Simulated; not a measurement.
# CaGaSiH: an axial (c/a) deformation path

One table from this session's results is given with a row withheld; the runs are named, their logs left out.

Program: an electronic-structure code. Level of theory: DFT PBEsol, scalar-relativistic, plane waves, PAW. These are calculated values, not measurements.

## The structure to begin with

The structure is trigonal, space group P3m1 (No. 156). The conventional cell has a = 4.091 Å, b = 4.091 Å, c = 4.763 Å, α = 90.00°, β = 90.00°, γ = 120.00°. Ca (site symmetry 3m) is surrounded by 3 H at 2.39 Å. Around Ga (site symmetry 3m) lie 1 H at 1.75 Å and 3 Si at 2.43 Å. Around Si (site symmetry 3m) lie 3 Ga at 2.43 Å. H (site symmetry 3m) is surrounded by 1 Ga at 1.75 Å and 3 Ca at 2.39 Å.

Structure file:

```cif
data_structure
_symmetry_space_group_name_H-M 'P 1'
_symmetry_Int_Tables_number 1
_cell_length_a 4.0911
_cell_length_b 4.0911
_cell_length_c 4.7628
_cell_angle_alpha 90.000
_cell_angle_beta 90.000
_cell_angle_gamma 120.000
_cell_volume 69.04
loop_
_atom_site_label
_atom_site_type_symbol
_atom_site_fract_x
_atom_site_fract_y
_atom_site_fract_z
_atom_site_occupancy
Ca1 Ca 0.33333 0.66667 0.00000 1
Ga1 Ga 0.00000 0.00000 0.55680 1
Si1 Si 0.66667 0.33333 0.43370 1
H1 H 0.00000 0.00000 0.92500 1
```

The cell is taken as given, not relaxed at this level.

Set-up of the first run:

At fixed volume and fractional coordinates, lengths along (0.000, 0.000, 1.000) are scaled against those across it; ρ is that ratio over its starting value.

input.yaml

```yaml
crystal:
  lattice:
    - [4.3188416356, 0.0, 0.0]
    - [-2.1594208178, 3.7402265713, 0.0]
    - [0.0, 0.0, 4.2737419467]
  atoms:
    - { symbol: Ca, position: [0.3333333333, 0.6666666667, 0.0] }
    - { symbol: Ga, position: [0.0, 0.0, 0.5568] }
    - { symbol: Si, position: [0.6666666667, 0.3333333333, 0.4337] }
    - { symbol: H, position: [0.0, 0.0, 0.925] }
basis:
  ecutwfc: 420
kpoints:
  mp_grid: { grid: [12, 12, 8] }
hamiltonian:
  xc: pbesol
scf:
  occupations: { method: gaussian, width: 0.03 }
output:
  forces: true
  stress: true
  eigenvalues: true
```

Launch:

```sh
$ dft run input.yaml --threads 1 --pin off --max-ram 2560MiB --backend cpu --events-out ev --progress --plain --runs-dir out
```

Steps of the session up to this table: At ρ = 0.850; At ρ = 1.200; ρ = 0.920; ρ = 1.100; At ρ = 0.960; ρ = 1.050; At ρ = 0.800; Point ρ = 1.300.

One table of the session follows, with a row left open; its other results are not shown here.

Collected from the runs (energy zero: the undisturbed cell):

| ρ | ΔE (meV/atom) | pressure (GPa) | gap on the mesh (eV) |
| --- | --- | --- | --- |
| 0.800 | 160.8 | -3.6 | 0.00 |
| 0.850 | 87.6 | -3.9 | 0.15 |
| 0.920 | 23.7 | -3.5 | 0.00 |
| 0.960 | ? | ? | ? |
| 1.000 | 0.0 | -2.3 | 0.15 |
| 1.050 | 7.4 | -1.3 | 0.33 |
| 1.100 | 29.1 | 0.0 | 0.00 |
| 1.200 | 107.1 | 2.7 | 0.00 |
| 1.300 | 215.8 | 5.6 | 0.00 |

Estimate the missing values for ρ = 0.960.

Worked estimate for «ΔE (meV/atom)». A straight line through the neighbours (0.920, 23.7) and (1.000, 0.0) gives 23.7 + (0.0 − 23.7) × (0.960 − 0.920) / (1.000 − 0.920) = 11.9; a parabola fitted to 4 rows on both sides gives 5.6.

The run gave: ΔE (meV/atom): 5.9; pressure (GPa): -3.0; gap on the mesh (eV): 0.03. In «ΔE (meV/atom)» the line misses by +6.0 and the parabola by -0.3.

Where the gap reads zero, the mesh chosen for the insulator is on the coarse side.

Cost: 8 of the runs behind this (PBEsol single point; inputs of 4 atoms) took 15 to 21 s of wall time each (median 16 s), on one thread of Arm Neoverse V2. The hosts were shared with other jobs. The program was a development build.
